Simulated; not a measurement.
A run on Hf2Si that went wrong

Intended: Hf2Si, PBE, plane waves and PAW. The input:

```yaml
crystal:
  lattice:
    - [-3.275352224, 3.275352224, 2.582823393]
    - [3.275352224, -3.275352224, 2.582823393]
    - [3.275352224, 3.275352224, -2.582823393]
  atoms:
    - { symbol: Hf, position: [0.84351362, 0.65648638, 0.5] }
    - { symbol: Hf, position: [0.34351362, 0.84351362, 0.18702724] }
    - { symbol: Hf, position: [0.15648638, 0.34351362, 0.5] }
    - { symbol: Hf, position: [0.65648638, 0.15648638, 0.81297276] }
    - { symbol: Si, position: [0.75, 0.75, 0.0] }
    - { symbol: Si, position: [0.25, 0.25, 0.0] }
basis:
  ecutwfc: 420
kpoints:
  mp_grid: { grid: [10, 10, 10] }
hamiltonian:
  xc: pbe
scf:
  occupations: { method: gaussian, width: 0.1 }
output:
  forces: true
  stress: true
  eigenvalues: true
magnetization:
  spin_orbit: true
```

Command:

```bash
dft run input.yaml --threads 1 --pin off --max-ram 2560MiB --backend cpu --events-out ev --progress --plain --runs-dir out
```

The program printed:

```text
Error: inconsistent input (magnetization.spin_orbit, magnetization.noncollinear): true requires noncollinear: true — spin–orbit coupling acts on 2-spinor wavefunctions; set both flags
```

Question: What is wrong, and how is it cured?

Answer: The fault is spin-orbit coupling without non-collinear spin. The coupling acts on two-component spinors. The cure is the spin-orbit key removed, as no coupling was intended (to keep it, non-collinear spin must be switched on).

Mended input, as a difference:

```diff
-magnetization:
-  spin_orbit: true
```

Result of the mended run: a pressure of 2.21 GPa, a largest force of 0.056 eV/Å, no gap.

Time of the mended run: 36 s on 1 thread of Intel(R) Xeon(R) Platinum 8488C (Sapphire Rapids), on a shared host, peak memory 0.8 GiB.